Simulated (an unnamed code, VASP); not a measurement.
## One calculation of Te2Mo, two programs

```xyz
6
Lattice="3.4964 0.0000 0.0000 -1.7482 3.0279 0.0000 0.0000 0.0000 13.7017" Properties=species:S:1:pos:R:3 pbc="T T T"
Te    0.0000    2.0186    8.4587
Te    1.7482    1.0093    1.6079
Te    0.0000    2.0186   12.0939
Te    1.7482    1.0093    5.2430
Mo    0.0000    2.0186    3.4254
Mo    1.7482    1.0093   10.2763
```

Alike in both runs: task relaxation of cell and atoms; functional PBE; k mesh 9 × 9 × 2; occupations gaussian, width 0.02 eV; no spin polarisation.

|  | VASP | unnamed code |
| --- | --- | --- |
| version | VASP 6.6.1 | unnamed code |
| potentials or method | VASP PAW PBE potentials, release 64 (Te, Mo_sv) | scalar-relativistic, plane waves, PAW |
| plane-wave cutoff (eV) | 600 | 420 |
| valence electrons in the cell | 52 | 92 |

The unnamed code gave:

```
gap on the k mesh at the Fermi level, each at its own relaxed structure (eV) : 1.03
relaxed volume (Å³/atom)                                                     : 27.98
relaxed cell length with the largest relative difference (Å)                 : 15.325
energy change over the relaxation (meV/atom)                                 : -28
```

**Question.** Which values does VASP return?

**Answer.** gap on the k mesh at the Fermi level, each at its own relaxed structure (eV): 1.03; relaxed volume (Å³/atom): 27.87; relaxed cell length with the largest relative difference (Å): 15.274; energy change over the relaxation (meV/atom): -27.

The two sets of potentials don't hold the same shells in valence.

Caveats: the volume moved by over 15 %; spin-orbit coupling is left out, which moves the levels of the heavy elements; an odd mesh through Γ misses points on the zone boundary, where band edges often lie; this functional lacks dispersion, which binds the layers, so the pressure and a relaxed spacing across them are unreliable, and here the layers came unbound. As with any semilocal functional, this PBE gap is likely too small.
